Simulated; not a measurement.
# CuO (Tenorite) (Cc): notebook, part 2 of 2

The steps go on from the part before.

## (4) Band structure, PBEsol+U

File input.yaml:

```yaml
crystal:
  lattice:
    - [2.34465, -1.7134, 0.0]
    - [2.34465, 1.7134, 0.0]
    - [-0.8605543552, 0.0, 5.0594363927]
  atoms:
    - { symbol: Cu, position: [0.4968, 0.0032, 0.5] }
    - { symbol: Cu, position: [0.0032, 0.4968, 0.0] }
    - { symbol: O, position: [0.4056, 0.5714, 0.7537] }
    - { symbol: O, position: [0.5714, 0.4056, 0.2537] }
hamiltonian:
  xc: pbesol
  pseudopotentials: { kind: paw }
  hubbard: { sites: [{ species: Cu, l: d, u_eff: 8.0 }] }
kpoints:
  mp_grid: { grid: [10, 10, 5] }
  band_path:
    path:
      - [[0.0, 0.0, 0.0], [-0.5, -0.5, 0.0], [-0.5249462874, -0.5249462874, 0.3256415493], [-0.5, -0.5, 0.5], [-0.6336780905, -0.3663219095, 0.5]]
      - [[-0.3663219095, 0.3663219095, 0.5], [0.0, 0.0, 0.5], [-0.4750537126, -0.4750537126, 0.6743584507]]
      - [[-0.5, -0.5, 0.0], [-0.6126314136, -0.3873685864, 0.0]]
      - [[-0.3873685864, 0.3873685864, 0.0], [0.0, 0.0, 0.0], [-0.5, 0.0, 0.0]]
      - [[-0.5, 0.0, 0.5], [0.0, 0.0, 0.0]]
    npoints: 14
scf:
  occupations: { method: fermi_dirac, width: 0.05 }
  n_extra_bands: 10
output:
  forces: true
  stress: true
  eigenvalues: true
  fatbands: false
```

Potentials or basis: built-in PAW.

On the command line:

```
$ dft run input.yaml --threads 2 --pin off --max-ram 5632MiB --backend cpu --events-out ev --progress --plain --runs-dir out
```

The log of the run:

```text
Warning: RAYON_NUM_THREADS=2 ignored (pool sized by the plan → 2); use --threads N
Cu: projections on atomic orbitals take those of the free atom [Ne] 3s2 3p6 3d10 4s1, of charge +0.00 (hamiltonian.pseudopotentials.projection_atoms); the dataset's partial waves leave at most 2.0e-6 of an orbital's norm unspanned inside its sphere
O: projections on atomic orbitals take those of the free atom [He] 2s2 2p4, of charge +0.00 (hamiltonian.pseudopotentials.projection_atoms); the dataset's partial waves leave at most 1.9e-8 of an orbital's norm unspanned inside its sphere
scf.n_extra_bands = 10 over 25 filled bands (N_el = 50.0): the run solves 35 bands
Engine: dft, x86_64-unknown-linux-gnu
Pseudopotentials: kind: paw
Pseudopotential: Cu, paw, valence charge 19, recommended cutoff 420 eV (normal), Cu.paw
Pseudopotential: O, paw, valence charge 6, recommended cutoff 420 eV (normal), O.paw
Functional definition: PBEsol
  exchange = pbesol_x
  correlation = pbesol_c
Crystal: 4 atoms, lattice volume = 40.651 Å³
Basis set: ecut = 420 eV, 789 PW (Γ), exchange–correlation on 40×40×72 points (8 copies of the dense FFT grid, shifted against one another)
Bands: 35, of which v1, the nominal top of the filled ones, is band 25 counted from 1 (24 counted from 0)
[... 46 lines left out ...]
  E_aug_tail   = 0.005361  (compensation charges beyond the density's cutoff)
  E_ewald      = -6756.837377
  E_core_change = 0.482980  (= ΣΔE_core)
  E_smearing   = -0.016506  (= −TS)
  E_closure    = 0.000000  (closes the sum)
  Σ components = -14293.062716   (vs F -14293.062716, Δ=0.00e0)
--- Forces (eV/Å), atoms counted from 1 ---
  atom   1  Cu    -0.68782877    -0.37940485     0.27427942
  atom   2  Cu    -0.68782877     0.37940485     0.27427942
  atom   3  O      0.68782332    -0.20550178    -0.27427770
  atom   4  O      0.68782332     0.20550178    -0.27427770
  max |Σ_I F_I| component: 1.09e-5 eV/Å
--- Stress (GPa, compression-positive) ---
        2.214039       0.000000      -1.806596
        0.000000       2.179765       0.000000
       -1.806595       0.000000       0.992442
  P = ⅓ Tr σ = 1.7954 GPa (17.954 kbar)
--- Band table (eV; the first three rows and the last of 141) ---
  k-point 0: bands = ["-99.3333", "-99.3312", "-57.0096", "-57.0085", "-57.0038", "-56.9954", "-56.6434", "-56.6429", "-8.2077", "-6.8163", "2.6981", "4.9660", "5.0757", "5.6916", "5.9318", "6.1115", "6.2167", "6.6102", "6.6980", "6.8899", "8.0930", "8.6519", "8.6768", "9.0736", "11.3677", "12.0942", "13.3067", "17.8625", "19.9692", "25.2397", "27.5811", "28.1981", "28.6961", "29.0476", "30.0887"]
  k-point 1: bands = ["-99.3328", "-99.3312", "-57.0093", "-57.0085", "-57.0032", "-56.9964", "-56.6434", "-56.6430", "-8.0954", "-6.9764", "3.0247", "5.0828", "5.1164", "5.5461", "5.8712", "6.1222", "6.2410", "6.5185", "6.5998", "6.6696", "8.0179", "8.5447", "8.8725", "9.0065", "11.3344", "11.9466", "13.8766", "17.2543", "20.8418", "25.2840", "27.0588", "27.1590", "28.7360", "29.2472", "30.4659"]
  k-point 2: bands = ["-99.3319", "-99.3313", "-57.0088", "-57.0085", "-57.0014", "-56.9987", "-56.6433", "-56.6431", "-7.7850", "-7.3615", "3.8626", "4.7972", "5.4189", "5.4345", "5.6647", "5.8991", "6.3270", "6.3425", "6.4572", "6.5278", "7.8771", "7.9745", "9.2366", "9.3352", "11.3335", "11.5984", "15.0232", "16.1998", "22.5817", "24.5448", "26.0589", "26.4855", "28.9562", "29.2598", "30.3915"]
  k-point 140: bands = ["-99.3307", "-99.3300", "-57.0233", "-57.0226", "-56.9996", "-56.9983", "-56.6525", "-56.6515", "-6.8509", "-6.8260", "3.9272", "4.4469", "4.6721", "4.9067", "5.7293", "5.7945", "6.1053", "6.2636", "6.6967", "6.7239", "8.0170", "8.3458", "8.8369", "9.1878", "10.2188", "11.0363", "16.6030", "17.7820", "20.6128", "21.2221", "24.5955", "24.7330", "27.5135", "27.6912", "27.9809"]
Occupation matrices written to <dir>
```

bands.tsv:

```text
# k_distance	band_0	band_1	band_2	band_3	band_4	band_5	band_6	band_7	band_8	band_9	band_10	band_11	band_12	band_13	band_14	band_15	band_16	band_17	band_18	band_19	band_20	band_21	band_22	band_23	band_24	band_25	band_26	band_27	band_28	band_29	band_30	band_31	band_32	band_33	band_34
[... 170 lines left out ...]
9.320156	-110.407873	-110.405840	-68.084193	-68.083104	-68.078422	-68.070039	-67.718063	-67.717550	-19.282287	-17.890946	-8.376563	-6.108655	-5.998869	-5.383030	-5.142867	-4.963130	-4.857940	-4.464389	-4.376658	-4.184706	-2.981623	-2.422711	-2.397772	-2.001018	0.293064	1.019557	2.232095	6.787926	8.894595	14.165131	16.506485	17.123449	17.621511	17.972944	19.014070
```

occupation_matrices:

```text
# The occupation matrices of the corrected shells as a run of the program 0.0.0 ended. An entry of
# hamiltonian.hubbard.sites starts from them by `starting_ns: <path of this file>`, where that key's refused
# combinations let it.
# Free energy -14293.062716 eV.
# projection_atom_Cu: [Ne] 3s2 3p6 3d10 4s1
# projection_atom_O: [He] 2s2 2p4
[... 26 lines left out ...]
    matrix:
      - [0.9957778274180756, 0.0007717607375723611, -0.0022908038629136434, -0.00044477360179379435, 0.004681764071564199]
      - [0.0007717607375723611, 0.8876329054826434, 0.07930265732570262, -0.035299165004409626, -0.00764645381230848]
      - [-0.0022908038629136434, 0.07930265732570262, 0.9360298611777591, 0.024875816635058806, 0.011783643385730598]
      - [-0.00044477360179379435, -0.035299165004409626, 0.024875816635058806, 0.9838723401324251, -0.0007428911564891505]
      - [0.004681764071564199, -0.00764645381230848, 0.011783643385730598, -0.0007428911564891505, 0.9837041561741757]
```

Wall time 19 s (2 threads of Intel Xeon Platinum 8259CL at 2.50GHz (Skylake/Cascade Lake), shared host); peak memory 0.55 GiB.

What came out:

```yaml
Free_energy: -14293.0627 eV
Pressure: 1.8 GPa
Largest_force: 0.832 eV/Å
Band_gap_on_the_k_mesh: none (metal or under the smearing width)
```

Forces on the atoms (eV/Å):
```
Cu  -0.688 -0.379  0.274
Cu  -0.688  0.379  0.274
O    0.688 -0.206 -0.274
O    0.688  0.206 -0.274
```

Levels at the corners of the path, in eV from the Fermi level:
```csv
point,band 23,band 24,band 25,band 26,band 27,band 28
Γ,-2.40,-2.00,0.29,1.02,2.23,6.79
Y,-2.43,-2.32,-1.08,1.20,4.20,7.98
F,-2.46,-1.96,-0.91,0.23,5.11,7.03
L,-2.02,-2.02,-0.48,-0.48,6.10,6.10
I,-2.40,-2.40,-0.38,-0.38,6.69,6.69
I1,-2.40,-2.40,-0.38,-0.38,6.69,6.69
Z,-1.73,-1.73,0.36,0.36,4.55,4.55
F1,-2.46,-1.96,-0.91,0.23,5.11,7.03
Y,-2.43,-2.32,-1.08,1.20,4.20,7.98
X1,-2.49,-2.00,-1.71,1.03,5.66,8.10
X,-2.49,-2.00,-1.71,1.03,5.66,8.10
Γ,-2.40,-2.00,0.29,1.02,2.23,6.79
N,-2.45,-1.74,0.06,0.40,5.75,7.11
M,-2.79,-2.43,-0.23,0.81,5.90,7.34
Γ,-2.40,-2.00,0.29,1.02,2.23,6.79
```

Eigenvalues of the final occupation matrices:
```csv
site,spin,trace,eigenvalues
site 1,1,4.79,0.82 0.98 1.00 1.00 1.00
site 2,1,4.79,0.82 0.98 1.00 1.00 1.00
```

Caveat: the pressure holds a Pulay correction of +0.8 GPa for the finite cutoff; the run has no spin polarisation; U without spin polarisation on a metal has little footing; the PAW data sets come from PBE, with cores solved anew for the run's functional, which leaves a small shift of forces and pressure.

## (5) The runs side by side

| U | gap on the mesh (eV) | pressure (GPa) | largest force (eV/Å) |
| --- | --- | --- | --- |
| Cu d U = 5 eV | none | -0.3 | 0.79 |
| Cu d U = 6 eV | none | 0.4 | 0.80 |
| Cu d U = 8 eV | none | 1.8 | 0.83 |

Alike in all rows: task band structure; level PBEsol+U; potentials or basis built-in PAW; no spin polarisation; cell as given; k mesh 10 × 10 × 5; cutoff (eV) 420; smearing fermi-dirac 0.05 eV.

Every run on the cell as given and a fine mesh finds a metal.

Caveats: the run has no spin polarisation; U without spin polarisation on a metal has little footing; the PAW data sets come from PBE, with cores solved anew for the run's functional, which leaves a small shift of forces and pressure.

Absolute energies hang on the potentials; compare differences alone.
